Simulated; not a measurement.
**ScF3: a point defect seen from the nuclei (Si on a Sc site)**

Aim: the field gradients at and around a point defect: Si on a Sc site in ScF3, cell charge +1. The cell is a supercell built from a refined structure from the COD. Planned: a single point, then a relaxation.

Computed with an electronic-structure code (DFT, PBE, plane-wave PAW, default files, scalar-relativistic, unless a step's input says otherwise).

1 further run of the same task is left out (it didn't finish).

## 1. Starting point

Symmetry: C2/m, No. 12, monoclinic system. The conventional cell has a = 13.538 Å, b = 7.816 Å, c = 8.023 Å, α = 90.00°, β = 90.00°, γ = 90.00°. Around Si (site symmetry 2/m) lie 6 F at 2.01 to 2.02 Å. Around Sc (site symmetry -1) lie 6 F at 2.01 to 2.02 Å. Around Sc (site symmetry 2/m) lie 6 F at 2.01 to 2.02 Å. F (site symmetry 1) has 2 Sc at 2.01 Å as nearest neighbours. F (site symmetry m) is surrounded by 1 Si at 2.01 Å and 1 Sc at 2.01 Å. Around F (site symmetry 1) lie 1 Sc at 2.02 Å and 1 Si at 2.02 Å. Around F (site symmetry m) lie 2 Sc at 2.02 Å. Only part of the 10 independent sites is listed.

Structure file:

```cif
data_structure
_symmetry_space_group_name_H-M 'P 1'
_symmetry_Int_Tables_number 1
_cell_length_a 7.8163
_cell_length_b 7.8163
_cell_length_c 8.0229
_cell_angle_alpha 90.000
_cell_angle_beta 90.000
_cell_angle_gamma 120.000
_cell_volume 424.49
loop_
_atom_site_label
_atom_site_type_symbol
_atom_site_fract_x
_atom_site_fract_y
_atom_site_fract_z
_atom_site_occupancy
Si1 Si 0.50000 0.00000 0.00000 1
Sc1 Sc 0.50000 0.50000 0.50000 1
Sc2 Sc 0.00000 0.50000 0.00000 1
Sc3 Sc 0.50000 0.00000 0.50000 1
Sc4 Sc 0.50000 0.50000 0.00000 1
Sc5 Sc 0.00000 0.50000 0.50000 1
F1 F 0.50120 0.49880 0.25000 1
F2 F 0.00240 0.50120 0.75000 1
F3 F 0.50120 0.00240 0.25000 1
F4 F 0.49880 0.50120 0.75000 1
F5 F 0.99760 0.49880 0.25000 1
F6 F 0.49880 0.99760 0.75000 1
F7 F 0.42590 0.21295 0.99880 1
F8 F 0.21295 0.42590 0.49880 1
F9 F 0.78705 0.21295 0.99880 1
F10 F 0.57410 0.78705 0.49880 1
F11 F 0.78705 0.57410 0.99880 1
F12 F 0.21295 0.78705 0.49880 1
F13 F 0.78705 0.57410 0.50120 1
F14 F 0.57410 0.78705 0.00120 1
F15 F 0.78705 0.21295 0.50120 1
F16 F 0.21295 0.42590 0.00120 1
F17 F 0.42590 0.21295 0.50120 1
F18 F 0.21295 0.78705 0.00120 1
```

Atom 1 of the input is the impurity.

## 2. Single point at the given positions

Input file input.yaml:

```yaml
crystal:
  lattice:
    - [7.8163, 0.0, 0.0]
    - [-3.90815, 6.7691143636, 0.0]
    - [0.0, 0.0, 8.02294]
  atoms:
    - { symbol: Si, position: [0.5, 0.0, 0.0] }
    - { symbol: Sc, position: [0.5, 0.5, 0.5] }
    - { symbol: Sc, position: [0.0, 0.5, 0.0] }
    - { symbol: Sc, position: [0.5, 0.0, 0.5] }
    - { symbol: Sc, position: [0.5, 0.5, 0.0] }
    - { symbol: Sc, position: [0.0, 0.5, 0.5] }
    - { symbol: F, position: [0.5012, 0.4988, 0.25] }
    - { symbol: F, position: [0.0024, 0.5012, 0.75] }
    - { symbol: F, position: [0.5012, 0.0024, 0.25] }
    - { symbol: F, position: [0.4988, 0.5012, 0.75] }
    - { symbol: F, position: [0.9976, 0.4988, 0.25] }
    - { symbol: F, position: [0.4988, 0.9976, 0.75] }
    - { symbol: F, position: [0.4259, 0.21295, 0.9988] }
    - { symbol: F, position: [0.21295, 0.4259, 0.4988] }
    - { symbol: F, position: [0.78705, 0.21295, 0.9988] }
    - { symbol: F, position: [0.5741, 0.78705, 0.4988] }
    - { symbol: F, position: [0.78705, 0.5741, 0.9988] }
    - { symbol: F, position: [0.21295, 0.78705, 0.4988] }
    - { symbol: F, position: [0.78705, 0.5741, 0.5012] }
    - { symbol: F, position: [0.5741, 0.78705, 0.0012] }
    - { symbol: F, position: [0.78705, 0.21295, 0.5012] }
    - { symbol: F, position: [0.21295, 0.4259, 0.0012] }
    - { symbol: F, position: [0.4259, 0.21295, 0.5012] }
    - { symbol: F, position: [0.21295, 0.78705, 0.0012] }
total_charge: 1
kpoints:
  mp_grid: { grid: [3, 3, 3] }
scf:
  occupations: { method: fermi_dirac, width: 0.01 }
hamiltonian:
  xc: pbe
  pseudopotentials: { kind: paw }
output:
  forces: true
  stress: true
  populations: true
  efg: { quadrupole_moments_barn: { Sc: -0.22 }, contact_densities: true }
  write_density: true
  write_potential: true
  elf: true
  volumetric_format: npy
```

On the command line:

```bash
dft run input.yaml --threads 1 --pin off --max-ram 3072MiB --backend cpu --events-out ev --progress --plain --runs-dir out
```

Standard output:

```text
Warning: RAYON_NUM_THREADS=1 ignored (pool sized by the plan → 1); use --threads N
Engine: dft, aarch64-unknown-linux-gnu
Pseudopotentials: kind: paw
Pseudopotential: Si, paw, valence charge 4, recommended cutoff 420 eV (normal), Si.paw
Pseudopotential: Sc, paw, valence charge 11, recommended cutoff 420 eV (normal), Sc.paw
Pseudopotential: F, paw, valence charge 7, recommended cutoff 420 eV (normal), F.paw
Functional definition: PBE
  parameter kappa = 0.804
  parameter beta = 0.06672455060314922
  exchange = pbe_x(kappa = kappa, mu = beta*pi^2/3)
  correlation = pbe_c(beta = beta)
Crystal: 24 atoms, lattice volume = 424.489 Å³
Basis set: ecut = 420 eV, 8289 PW (Γ), exchange–correlation on 108×108×108 points (8 copies of the dense FFT grid, shifted against one another)
Bands: 116, of which v1, the nominal top of the filled ones, is band 92 counted from 1 (91 counted from 0)
Symmetry: 4 space group operations
Space group: C2/m (ITA 12), of the structure as read, at distance tolerance 7.5e-5 Å
k-points: 10 of 27
Non-local potential: Si, projectors of the file, l = 0: 2, l = 1: 2, l = 2: 2
Non-local potential: Sc, projectors of the file, l = 0: 3, l = 1: 2, l = 2: 3, l = 3: 1
Non-local potential: F, projectors of the file, l = 0: 2, l = 1: 2, l = 2: 1
PAW form: soft (Blöchl's): semilocal exchange-correlation on the pseudo side does not see the compensation charge
PAW one-centre angular grid: Si, 110 points (default); XC on 64 Gauss nodes
PAW one-centre angular grid: Sc, 590 points (default); XC on 64 Gauss nodes
PAW one-centre angular grid: F, 110 points (default); XC on 64 Gauss nodes
Initial density: superposition of atomic densities (neutral atoms scaled as one to the charged cell's electrons: chi_scale 0, normalization atom), corrected by the library's trained network
Initial wavefunctions: pseudopotential atomic-orbital guess
Functional: x = pbe(κ = 0.804, μ = 0.2195149727645171), c = pbe(β = 0.06672455060314922)
SCF iter   1: F=—  HF=-25905.992737 eV  |F-HF|=—  |Δ(HF+E_count)|=         —  Δρ=1.93e-2  dr2=2.68e0  ethr=1.77e-3  ⟨swp⟩=5.1  Hψ=4243  notcnv=0  defer=130
preconditioner: auto → Resta (q_TF=auto, 2.373 Å⁻¹)  ε∞=3.0  [insulator: Δε(μ)=4.167 eV  Ē_g=16.707 eV  σ=0.010 eV  W_gap=1.00  n_scr=84 (ndim 8)  ℏωp=23.8 eV  f_vac=0.333  D(μ)=0.00/eV (n_scr^D=0)  ε∞_Penn≈3.0  vacuum switching on, ρ_ref=2.0e-2 e/Å³]
SCF iter   2: F=—  HF=-25905.111694 eV  |F-HF|=—  |Δ(HF+E_count)|=   8.81e-1  Δρ=8.22e-3  dr2=4.09e-1  ethr=1.45e-3  ⟨swp⟩=2.3  Hψ=1925  notcnv=0  defer=177
SCF iter   3: F=—  HF=-25904.967684 eV  |F-HF|=—  |Δ(HF+E_count)|=   1.44e-1  Δρ=4.59e-3  dr2=7.53e-2  ethr=2.22e-4  ⟨swp⟩=3.3  Hψ=2003  notcnv=0  defer=167
SCF iter   4: F=—  HF=-25904.944886 eV  |F-HF|=—  |Δ(HF+E_count)|=   2.28e-2  Δρ=1.62e-3  dr2=7.26e-3  ethr=4.09e-5  ⟨swp⟩=3.2  Hψ=1650  notcnv=0  defer=167
SCF iter   5: F=—  HF=-25904.943833 eV  |F-HF|=—  |Δ(HF+E_count)|=   1.05e-3  Δρ=2.95e-4  dr2=2.97e-4  ethr=3.95e-6  ⟨swp⟩=2.1  Hψ=2260  notcnv=0  defer=166
SCF iter   6: F=—  HF=-25904.943867 eV  |F-HF|=—  |Δ(HF+E_count)|=   3.47e-5  Δρ=1.84e-4  dr2=7.94e-5  ethr=1.62e-7  ⟨swp⟩=2.0  Hψ=1737  notcnv=0  defer=166
SCF iter   7: F=—  HF=-25904.942830 eV  |F-HF|=—  |Δ(HF+E_count)|=   1.04e-3  Δρ=4.59e-5  dr2=4.24e-6  ethr=4.32e-8  ⟨swp⟩=2.0  Hψ=1902  notcnv=0  defer=166
SCF iter   8: F=—  HF=-25904.942831 eV  |F-HF|=—  |Δ(HF+E_count)|=   1.43e-6  Δρ=1.57e-5  dr2=5.32e-7  ethr=2.30e-9  ⟨swp⟩=2.0  Hψ=1685  notcnv=0  defer=166
SCF iter   9: F=—  HF=-25904.942831 eV  |F-HF|=—  |Δ(HF+E_count)|=   2.14e-7  Δρ=8.31e-6  dr2=1.71e-7  ethr=5.43e-11  ⟨swp⟩=16.5  Hψ=9300  notcnv=0
SCF iter  10: F=-25904.942831 eV  HF=-25904.942831 eV  |F-HF|=2.72e-9  |Δ(HF+E_count)|=   3.89e-9  Δρ=1.64e-6  dr2=6.52e-9  ethr=5.43e-11  ⟨swp⟩=8.0  Hψ=6943  notcnv=0
SCF 1 converged in 10 iterations: F = -25904.942831 eV  dr2 = 6.52e-9
WARN: The output density's exchange-correlation potential varies sharply where the density is thin. Do not read a vacuum level from v_tot or v_xc, or from such a field of the output density. On a cell that repeats whose density bears no net charge and no dipole along the vacuum's axis use v_es (v_loc + v_h of the components); under efield.dipole_correction with no amplitude use v_es + v_field, which holds any external_charges[].barrier, or the levels of the report's work_function block, which leave it out; under a non-zero efield.amplitude the vacuum is tilted and has no level; on a cell that repeats and bears such a dipole with no correction it is tilted too, and efield.dipole_correction with no amplitude gives each side of its ramp a level where efield: is served; in a cell that repeats whose density bears a net charge (total_charge, or a fill off its count) it is curved and has none; of a slab under crystal.periodic whose density bears no net charge use v_es, which has a level on each side, short of where the two are joined; of another it falls or rises all the way out and has none; of a slab beside external_charges read slab_vacuum_level instead, which it has where they leave it neutral. The grid or the basis barely resolves most such structure, and the values can differ between equally converged runs; as a rule a tighter scf.convergence.dr2_threshold does not remove it. Where the density itself ripples (under the LDA too) a higher basis.ecutwfc lessens it. The files hold the spikes' plane waves up to the density's cutoff. Files: v_tot_of_output_density and the like, and their columns of v_z.tsv (output.write_potential); v_xc_of_output_density and the like, and their columns of v_comp_z.tsv (output.write_potential_components). Measured: with its Gaussian average of σ = 0.25 Å subtracted twice, the exchange-correlation potential is over 0.1 eV at 1544 of the grid points where the equally averaged density (valence and model cores) is under 1e-3 e/Å³, and 1.83 eV at the most among them, at an averaged density of 3.7e-4 e/Å³. The input density's (outcome.potential() and, of a run that writes arrays, v_tot and v_xc) is over 0.1 eV, so measured, at 1544 points of its own thin density, 1.83 eV at the most. See output.write_potential in the manual, Limitations
SCF converged after 10 iterations
Free energy (F): -25904.942831 eV
Harris-Foulkes:  -25904.942831 eV  (|F-HF|=2.72e-9)
Internal energy: -25904.942831 eV  (E = F + TS)
E sigma→0 (E₀):  -25904.942831 eV
Fermi energy:    0.011283 eV
--- Per-component energies (eV) ---
  E_band       = -2342.304633
  E_kinetic    = 5044.391702
  E_local      = -22588.491299  (includes V_loc(G=0)·N_el)
  E_nonlocal   = 1719.422404
  E_hartree    = 8878.982547
  E_xc         = -2006.436462
  E_vxc        = -2524.478408  (∫ρ·V_xc dr)
  E_paw        = -8885.830847  (= ΣΔE_a)
  E_vpaw       = -1751.148292  (= ΣTr[D̂ρ^β])
  E_aug_tail   = 0.037679  (compensation charges beyond the density's cutoff)
  E_ewald      = -8067.018555
  E_smearing   = -0.000000  (= −TS)
  E_closure    = -0.000000  (closes the sum)
  E_deformation_potential = 9.307207  (in the stress; not in F)
  Σ components = -25904.942831   (vs F -25904.942831, Δ=0.00e0)
--- Forces (eV/Å), atoms counted from 1 ---
  atom   1  Si     0.00000000     0.00000000     0.00000000
  atom   2  Sc     0.00000000     0.00000000     0.00000000
  atom   3  Sc     0.00000000     0.00000000     0.00000000
  atom   4  Sc     0.00000000     0.00000000     0.00000000
  atom   5  Sc     0.00000000     0.00000000     0.00000000
  atom   6  Sc     0.00000000     0.00000000     0.00000000
  atom   7  F     -0.00208120     0.00122977    -0.52267607
  atom   8  F     -0.00208120    -0.00122977     0.52267607
  atom   9  F      0.00000000    -0.02180649    -4.54019334
  atom  10  F      0.00208120    -0.00122977     0.52267607
  atom  11  F      0.00208120     0.00122977    -0.52267607
  atom  12  F      0.00000000     0.02180649     4.54019334
  atom  13  F      2.54759992    -3.40644219     0.00711671
  atom  14  F      0.00000000     0.00435095    -0.00491552
  atom  15  F     -2.54759992    -3.40644219     0.00711671
  atom  16  F     -0.19966684     0.32495606    -0.00366195
  atom  17  F      0.00000000    -0.02019064    -0.00293176
  atom  18  F      0.19966684     0.32495606    -0.00366195
  atom  19  F      0.00000000    -0.00435095     0.00491552
  atom  20  F     -2.54759992     3.40644219    -0.00711671
  atom  21  F     -0.19966684    -0.32495606     0.00366195
  atom  22  F      0.00000000     0.02019064     0.00293176
  atom  23  F      0.19966684    -0.32495606     0.00366195
  atom  24  F      2.54759992     3.40644219    -0.00711671
  max |Σ_I F_I| component: 8.88e-16 eV/Å
--- Stress (GPa, compression-positive) ---
       -3.518346       0.000000       0.000000
        0.000000      -1.453917      -0.006438
        0.000000      -0.006438      -1.594817
  P = ⅓ Tr σ = -2.1890 GPa (-21.890 kbar)
--- PAW observables at the nuclei: V_zz in 10²¹ V/m², potentials from the cell's mean, atoms counted from 1 ---
  atom   1  Si V_zz =    +0.477092   η = 0.8376   by run symmetry: allowed
            electrostatic potential = -1344.740303 V   contact ρ = 12803.334182 e/Å³
  atom   2  Sc V_zz =    -0.578591   η = 0.7926   by run symmetry: allowed   C_q = +3.0779 MHz
            electrostatic potential = -2361.842674 V   contact ρ = 48558.757591 e/Å³
  atom   3  Sc V_zz =    +3.283951   η = 0.3023   by run symmetry: allowed   C_q = -17.4692 MHz
            electrostatic potential = -2360.965000 V   contact ρ = 48558.455930 e/Å³
  atom   4  Sc V_zz =    +3.409428   η = 0.2968   by run symmetry: allowed   C_q = -18.1367 MHz
            electrostatic potential = -2361.133671 V   contact ρ = 48558.360546 e/Å³
  atom   5  Sc V_zz =    +3.283951   η = 0.3023   by run symmetry: allowed   C_q = -17.4692 MHz
            electrostatic potential = -2360.965000 V   contact ρ = 48558.455930 e/Å³
  atom   6  Sc V_zz =    -0.578591   η = 0.7926   by run symmetry: allowed   C_q = +3.0779 MHz
            electrostatic potential = -2361.842674 V   contact ρ = 48558.757591 e/Å³
  atom   7  F  V_zz =    +5.988790   η = 0.1417   by run symmetry: allowed
            electrostatic potential = -733.040793 V   contact ρ = 3126.816233 e/Å³
  atom   8  F  V_zz =    +5.988790   η = 0.1417   by run symmetry: allowed
            electrostatic potential = -733.040793 V   contact ρ = 3126.816233 e/Å³
  atom   9  F  V_zz =   +19.901326   η = 0.0116   by run symmetry: allowed
            electrostatic potential = -731.137096 V   contact ρ = 3127.975116 e/Å³
  atom  10  F  V_zz =    +5.988790   η = 0.1417   by run symmetry: allowed
            electrostatic potential = -733.040793 V   contact ρ = 3126.816233 e/Å³
  atom  11  F  V_zz =    +5.988790   η = 0.1417   by run symmetry: allowed
            electrostatic potential = -733.040793 V   contact ρ = 3126.816233 e/Å³
  atom  12  F  V_zz =   +19.901326   η = 0.0116   by run symmetry: allowed
            electrostatic potential = -731.137096 V   contact ρ = 3127.975116 e/Å³
  atom  13  F  V_zz =   +19.295978   η = 0.0753   by run symmetry: allowed
            electrostatic potential = -731.106229 V   contact ρ = 3128.277412 e/Å³
  atom  14  F  V_zz =    +5.502656   η = 0.1056   by run symmetry: allowed
            electrostatic potential = -733.477632 V   contact ρ = 3126.939998 e/Å³
  atom  15  F  V_zz =   +19.295978   η = 0.0753   by run symmetry: allowed
            electrostatic potential = -731.106229 V   contact ρ = 3128.277412 e/Å³
  atom  16  F  V_zz =    +5.580813   η = 0.0448   by run symmetry: allowed
            electrostatic potential = -733.208624 V   contact ρ = 3126.967005 e/Å³
  atom  17  F  V_zz =    +5.758314   η = 0.3978   by run symmetry: allowed
            electrostatic potential = -732.786851 V   contact ρ = 3126.984122 e/Å³
  atom  18  F  V_zz =    +5.580813   η = 0.0448   by run symmetry: allowed
            electrostatic potential = -733.208624 V   contact ρ = 3126.967005 e/Å³
  atom  19  F  V_zz =    +5.502656   η = 0.1056   by run symmetry: allowed
            electrostatic potential = -733.477632 V   contact ρ = 3126.939998 e/Å³
  atom  20  F  V_zz =   +19.295978   η = 0.0753   by run symmetry: allowed
            electrostatic potential = -731.106229 V   contact ρ = 3128.277412 e/Å³
  atom  21  F  V_zz =    +5.580813   η = 0.0448   by run symmetry: allowed
            electrostatic potential = -733.208624 V   contact ρ = 3126.967005 e/Å³
  atom  22  F  V_zz =    +5.758314   η = 0.3978   by run symmetry: allowed
            electrostatic potential = -732.786851 V   contact ρ = 3126.984122 e/Å³
  atom  23  F  V_zz =    +5.580813   η = 0.0448   by run symmetry: allowed
            electrostatic potential = -733.208624 V   contact ρ = 3126.967005 e/Å³
  atom  24  F  V_zz =   +19.295978   η = 0.0753   by run symmetry: allowed
            electrostatic potential = -731.106229 V   contact ρ = 3128.277412 e/Å³
--- Band table (eV; the first three rows and the last of 10) ---
  k-point 0: bands = ["-47.6603", "-47.6550", "-47.4789", "-46.8189", "-46.8136", "-26.7028", "-26.6871", "-26.6497", "-26.5691", "-26.4944", "-26.4889", "-26.3211", "-26.2935", "-26.2597", "-25.8486", "-25.6746", "-25.6695", "-25.6201", "-25.6162", "-25.4403", "-22.8888", "-22.4067", "-22.4049", "-22.0939", "-22.0664", "-22.0457", "-21.2257", "-21.0042", "-20.9965", "-20.8362", "-20.7435", "-20.5147", "-20.4177", "-20.1449", "-20.1385", "-19.9946", "-19.9920", "-19.7242", "-8.5748", "-5.5770", "-5.5416", "-5.5235", "-5.2226", "-5.1372", "-4.3433", "-4.2942", "-4.1906", "-4.1775", "-4.1620", "-4.1003", "-3.8815", "-3.8345", "-3.5741", "-3.5234", "-3.3717", "-3.3265", "-3.3223", "-3.2606", "-3.2482", "-3.2263", "-3.1836", "-3.1685", "-3.1188", "-3.0995", "-2.6382", "-2.6302", "-2.5193", "-2.4791", "-2.4256", "-2.4070", "-2.3905", "-2.3354", "-2.2219", "-2.2166", "-2.2071", "-2.1253", "-2.1065", "-2.0976", "-1.9130", "-1.8561", "-1.7693", "-1.7424", "-1.6222", "-1.6080", "-1.5821", "-1.4514", "-1.4381", "-1.4342", "-1.4166", "-1.3852", "-1.3142", "-1.0132", "1.0249", "5.0348", "5.0552", "5.1563", "5.1617", "5.5123", "5.5269", "5.5530", "5.5748", "5.7967", "5.8679", "6.1400", "6.4599", "6.5252", "6.5352", "6.6854", "6.7242", "6.7279", "6.7692", "6.8291", "6.9486", "6.9600", "7.1070", "7.4164"]
[... 3 lines left out ...]
--- Löwdin populations: 24 sites ---
  site symbol       q [e]
     0     Si      2.2008
     1     Sc      9.5184
     2     Sc      9.5059
     3     Sc      9.5113
     4     Sc      9.5059
     5     Sc      9.5184
     6      F      7.4502
     7      F      7.4502
     8      F      7.3869
     9      F      7.4502
    10      F      7.4502
    11      F      7.3869
    12      F      7.3852
    13      F      7.4563
    14      F      7.3852
    15      F      7.4532
    16      F      7.4494
    17      F      7.4532
    18      F      7.4563
    19      F      7.3852
    20      F      7.4532
    21      F      7.4494
    22      F      7.4532
    23      F      7.3852
  spilling = 0.002716 (of n_electrons = 184.000000)
```

Run time: 57 s. Hardware: 1 thread of Arm Neoverse V2, shared host; peak memory 0.87 GiB.

At the end: gap on the mesh 2.04 eV, largest force 4.540 eV/Å, pressure -2.2 GPa.

Like atoms gathered into sites:

```csv
site,atoms,distance from the defect (Å),V_zz (10²¹ V/m²),η,C_Q (MHz)
Si,1,0.00,0.48,0.84,–
F9,"9, 12",2.01,19.90,0.01,–
F13,"13, 15, 20, 24",2.02,19.30,0.08,–
F17,"17, 22",3.89,5.76,0.40,–
Sc3,"3, 5",3.91,3.28,0.30,-17.5 (⁴⁵Sc)
Sc4,4,4.01,3.41,0.30,-18.1 (⁴⁵Sc)
F7,"7, 8, 10, 11",4.38,5.99,0.14,–
F16,"16, 18, 21, 23",4.48,5.58,0.04,–
F14,"14, 19",5.58,5.50,0.11,–
Sc2,"2, 6",5.60,-0.58,0.79,3.08 (⁴⁵Sc)
```

Conventions: |V_zz| ≥ |V_yy| ≥ |V_xx|, η = (V_xx − V_yy)/V_zz, C_Q = eQV_zz/h. Quadrupole moments are those of Pyykkö's year-2017 table. A dash under C_Q marks elements without a common quadrupolar isotope.

Direction of the V_zz axis (Cartesian unit vector):

```csv
site,atom,x,y,z
Si,1,1.00,0.00,0.00
Sc2,2,0.97,-0.26,-0.02
Sc3,3,0.08,1.00,0.01
Sc4,4,0.00,-0.01,1.00
F7,7,0.00,0.00,1.00
F9,9,0.00,0.01,1.00
F13,13,-0.66,0.75,0.00
F14,14,1.00,0.00,0.00
F16,16,-0.51,0.86,0.00
F17,17,1.00,0.00,0.00
```

Density in a lattice plane of the grid's cell (edges 7.82 and 7.82 Å, at 0.000 of the third edge), which holds Si and Sc and F.

Values in e/Å³, 12 rows by 12 columns:
```
0.00 0.01 0.07 0.42 0.46 0.29 0.29 0.49 0.39 0.06 0.01 0.00
0.01 0.07 2.07 7.09 0.78 0.19 0.78 7.14 1.83 0.06 0.01 0.01
0.03 0.40 7.34 3.59 0.17 0.17 3.59 7.33 0.40 0.03 0.07 0.06
0.09 0.41 0.73 0.16 0.04 0.15 0.73 0.44 0.10 0.43 1.81 0.40
2.60 2.48 0.19 0.17 0.16 0.20 2.65 2.43 0.48 7.65 7.57 0.49
7.26 2.66 0.75 3.58 0.76 2.65 7.26 2.65 0.76 3.58 0.75 2.66
2.60 0.49 7.57 7.65 0.48 2.43 2.65 0.20 0.16 0.17 0.19 2.48
0.09 0.40 1.81 0.43 0.10 0.44 0.73 0.15 0.04 0.16 0.73 0.41
0.03 0.06 0.07 0.03 0.40 7.33 3.59 0.17 0.17 3.59 7.34 0.40
0.01 0.01 0.01 0.06 1.83 7.14 0.78 0.19 0.78 7.09 2.07 0.07
0.00 0.00 0.01 0.06 0.39 0.49 0.29 0.29 0.46 0.42 0.07 0.01
0.00 0.00 0.01 0.04 0.12 0.22 0.05 0.22 0.12 0.04 0.01 0.00
```
Columns run along the first of these edges and rows up along the second, over one cell in 12 and 12 even steps from the bottom left corner. Atoms in the plane (fractional): Si at (0.50, 0.00), Sc at (0.00, 0.50), Sc at (0.50, 0.50), F at (0.43, 0.21), F at (0.79, 0.21), F at (0.79, 0.57), F at (0.57, 0.79), F at (0.21, 0.43), F at (0.21, 0.79).

ELF in the same plane.

Ten even steps from '0' (0.00) to '9' (0.83):
```
000001234642256422100000
000257888854788887410000
002699998534799998400000
005996696115975996100110
016988982028988961013431
014899830048998400378862
001133000013210004999971
787300121001688318968941
768514886139768349769638
058169996185058169996185
783696794386793168841586
714986981388610012100378
017999940001231000033110
026887300489984003899841
013431016988982028988961
001100169957951169669950
000000489999743589999620
000001478888745888875200
000000122465224643210000
000000001332723310000000
```
Columns run along the first of these edges and rows up along the second, over one cell in 24 and 20 even steps from the bottom left corner. Atoms in the plane (fractional): Si at (0.50, 0.00), Sc at (0.00, 0.50), Sc at (0.50, 0.50), F at (0.43, 0.21), F at (0.79, 0.21), F at (0.79, 0.57), F at (0.57, 0.79), F at (0.21, 0.43), F at (0.21, 0.79).

Both are smooth fields of the valence electrons: close to the nuclei they are not physical.

Outside the cores ELF peaks at 0.84 beside F, off the lines to its neighbours, 0.5 Å from F; 0.84 in the shell around F, 0.6 Å from F.

(Continued in part 2 of 2.)
